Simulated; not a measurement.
AlNi:

```
Ni Al
1.0
     2.88100    0.00000    0.00000
     0.00000    2.88100    0.00000
     0.00000    0.00000    2.88100
Ni Al
1 1
Direct
  0.50000 0.50000 0.50000
  0.00000 0.00000 0.00000
```

Base run:

- Program: an electronic-structure code
- Functional: PBEsol
- Potentials or basis: all-electron LAPW, non-relativistic
- Cutoff: 255 eV
- Density cutoff: 1022 eV
- Basis error allowed: 0.001 eV/atom
- k mesh: 9 × 9 × 9
- Occupations: fermi-dirac, width 0.05 eV
- Spin: collinear spin, ferromagnetic start
- Starting moments: [1.0, 0.0] μB

Its results: pressure -1.4 GPa; net moment 0.00 μB per cell.

Task: After a change of settings the same cell gave: pressure -3.4 GPa; net moment 0.00 μB per cell. Which change was it?
A. functional from PBEsol to PBE; potentials or basis from all-electron LAPW, non-relativistic to all-electron LAPW, scalar-relativistic
B. functional from PBEsol to RPBE; potentials or basis from all-electron LAPW, non-relativistic to all-electron LAPW, scalar-relativistic
C. potentials or basis from all-electron LAPW, non-relativistic to all-electron LAPW, inner shells corrected to Dirac's equation
D. potentials or basis from all-electron LAPW, non-relativistic to all-electron LAPW, scalar-relativistic; hubbard terms from none to Ni d U = 4 eV

Result: C.

Not every run made on this cell is shown here.

Time and hardware: 7 timed runs behind this (inputs of 2 atoms) needed 5.4 to 16 s of wall time each (median 10 s), on 2 threads of various Arm Neoverse and Intel Xeon processors. For example: PBE band structure, 5.4 s; RPBE band structure, 6.8 s; PBEsol band structure (3 runs), 10 to 13 s each. This isn't a like-for-like benchmark. The hosts were shared with other jobs. The program was a development build.
